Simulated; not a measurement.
A crystal relaxed with r2SCAN has space group I4_1/a:1 (No. 88) and a = 5.406 Å, c = 11.624 Å.

| atom | site | x | y | z |
| --- | --- | --- | --- | --- |
| La | 4a | 0.0000 | 0.0000 | 0.0000 |
| Xx | 4b | 0.5000 | 0.5000 | 0.0000 |
| O | 16f | 0.1610 | 0.2433 | 0.4141 |

The r2SCAN gap is indirect, 4.67 eV (S to k = (-0.062, 0.052, 0.458)), below the direct gap of 4.76 eV at M. The HSE06 gap is indirect, 5.78 eV (S to k = (-0.062, 0.052, 0.458)), below the direct gap of 5.85 eV at M. Meshes: r2SCAN 6×6×6, HSE06 4×4×4. r2SCAN's ε∞ is 4.4 along x and y, 4.2 along z.

**Question.** Which element is Xx?
A. V
B. Sb
C. Nb
D. Ta

**Answer.** C. Xx is Nb: LaNbO4 (I4_1/a) from a database structure. La is surrounded by 8 O at 2.51 Å; Nb is surrounded by 4 O at 1.87 Å; O is surrounded by 1 Nb at 1.87 Å and 2 La at 2.51 Å.

Calculated for a static, non-magnetic cell.

The runs are scalar-relativistic, without spin-orbit coupling.

Where an edge lies off the special points, it is a point of the mesh or the k point where a search put PBE's edge or least direct gap, reused for the other functionals, whose own edges may lie a little apart.

Coordinates of k points refer to the reciprocal vectors of the primitive cell of the runs.

For a response run the program warns that the ground state's bands aren't all converged, so ε∞ carries an extra error.

Run times: 7 timed runs behind this (inputs of 12 atoms) needed 6.8 s to 2.3 min of wall time each (median 60 s), on one NVIDIA H100 GPU, with 2 threads of AMD EPYC 7R13 (Zen 3). For example: r2SCAN single point, 6.8 s; PBE band structure, 7.5 s; r2SCAN relaxation, 60 s; HSE06 single point, 1.9 min. The times give a sense of scale, and aren't a controlled comparison. The hosts were shared, so the times are rough. The program was a development build.
